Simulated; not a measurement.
The following input was run with an electronic-structure code.

```yaml
crystal:
  lattice:
    - [2.6681115786, 1.5404377093, 4.4879347522]
    - [-2.7222947821, 1.5894653504, 4.5037397155]
    - [0.0153675809, -3.1523474673, 4.5037517745]
  atoms:
    - { symbol: Na, position: [0.5, 0.5, 0.5] }
    - { symbol: Na, position: [0.2462835268, 0.2290812887, 0.2290812887] }
    - { symbol: Na, position: [0.7537164732, 0.7709187113, 0.7709187113] }
    - { symbol: Hg, position: [0.0, 0.0, 0.0] }
basis:
  ecutwfc: 420
kpoints:
  mp_grid: { grid: [9, 9, 9] }
hamiltonian:
  xc: pbesol
scf:
  occupations: { method: gaussian, width: 0.1 }
output:
  forces: true
  stress: true
  eigenvalues: true
  populations: true
```

Command:
```bash
dft run input.yaml --threads 1 --pin off --max-ram 1331MiB --backend cpu --events-out ev --progress --plain --runs-dir out
```

Method: DFT PBEsol, scalar-relativistic, plane waves, PAW.

From the run's log, abridged (final results; tables in files aren't shown):

```
SCF 1 converged in 7 iterations: F = -18096.069189 eV  dr2 = 1.51e-8
SCF converged after 7 iterations
Free energy (F): -18096.069189 eV
Harris-Foulkes:  -18096.069189 eV  (|F-HF|=7.31e-9)
Internal energy: -18096.060302 eV  (E = F + TS)
E sigma→0 (E₀):  -18096.064746 eV
Entropy (-TS):   -0.008886 eV (-2.222 meV/atom)
Fermi energy:    5.076979 eV
--- Per-component energies (eV) ---
  E_band       = -1214.109207
  E_kinetic    = 965.741855
  E_local      = -7432.095572  (includes V_loc(G=0)·N_el)
  E_nonlocal   = 422.993356
  E_hartree    = 2899.944152
  E_xc         = -332.970872
  E_vxc        = -409.075559  (∫ρ·V_xc dr)
  E_paw        = -10560.946464  (= ΣΔE_a)
  E_vpaw       = -561.556934  (= ΣTr[D̂ρ^β])
  E_aug_tail   = 0.000809  (compensation charges beyond the density's cutoff)
  E_ewald      = -4059.220298
  E_core_change = 0.492733  (= ΣΔE_core)
  E_smearing   = -0.008886  (= −TS)
--- Forces (eV/Å), atoms counted from 1 ---
  atom   1  Na     0.00000000     0.00000000     0.00000000
  atom   2  Na    -0.05721068    -0.03301918     0.30349383
  atom   3  Na     0.05721068     0.03301918    -0.30349383
  atom   4  Hg     0.00000000     0.00000000     0.00000000
--- Stress (GPa, compression-positive) ---
        0.046448       0.065129       0.020003
        0.065129      -0.028898       0.011604
        0.020003       0.011604      -0.899043
  P = ⅓ Tr σ = -0.2938 GPa (-2.938 kbar)
--- Band table (eV; the first three rows and the last of 365) ---
  k-point 0: bands = ["-110.1127", "-58.4930", "-58.4782", "-58.4711", "-47.6931", "-47.3631", "-47.3614", "-19.7915", "-19.7888", "-19.7676", "-19.4663", "-19.4637", "-19.4485", "-19.4479", "-19.4459", "-19.4368", "-1.9255", "-1.9041", "-1.8823", "-1.8524", "-1.8446", "-0.6322", "6.6540", "6.9316", "7.1431", "7.2269", "8.9206", "8.9385", "9.1085"]
  k-point 1: bands = ["-110.1127", "-58.4930", "-58.4782", "-58.4711", "-47.6931", "-47.3631", "-47.3614", "-19.7915", "-19.7889", "-19.7677", "-19.4658", "-19.4630", "-19.4502", "-19.4474", "-19.4457", "-19.4370", "-1.9239", "-1.9040", "-1.8818", "-1.8522", "-1.8432", "-0.5540", "5.7528", "6.8801", "7.1205", "7.5428", "9.1067", "9.2436", "9.3160"]
  k-point 2: bands = ["-110.1127", "-58.4930", "-58.4782", "-58.4711", "-47.6931", "-47.3630", "-47.3616", "-19.7914", "-19.7891", "-19.7680", "-19.4645", "-19.4614", "-19.4528", "-19.4479", "-19.4448", "-19.4378", "-1.9217", "-1.9033", "-1.8809", "-1.8523", "-1.8379", "-0.3298", "4.6310", "6.7115", "6.9528", "7.5380", "8.9504", "9.1068", "9.6966"]
  k-point 364: bands = ["-110.1127", "-58.4930", "-58.4782", "-58.4711", "-47.6930", "-47.3624", "-47.3622", "-19.7928", "-19.7886", "-19.7685", "-19.4647", "-19.4586", "-19.4531", "-19.4520", "-19.4411", "-19.4397", "-1.9215", "-1.8886", "-1.8835", "-1.8539", "-1.8257", "0.4149", "3.0783", "5.6396", "6.4427", "7.6547", "8.2273", "8.4185", "9.8268"]
--- Löwdin populations: 4 sites ---
  site symbol q [e]
     0     Na      8.9155
     1     Na      8.9698
     2     Na      8.9698
     3     Hg     19.7063
  spilling = 0.009331 (of n_electrons = 47.000000)
```

The calculation finished and met its thresholds.

Spin–orbit coupling is left out, which can shift energies with elements as heavy as these.

Run time: the PBEsol single point behind this (4 atoms in its input) needed 2 min on one thread (processor not recorded). The program was a development build.
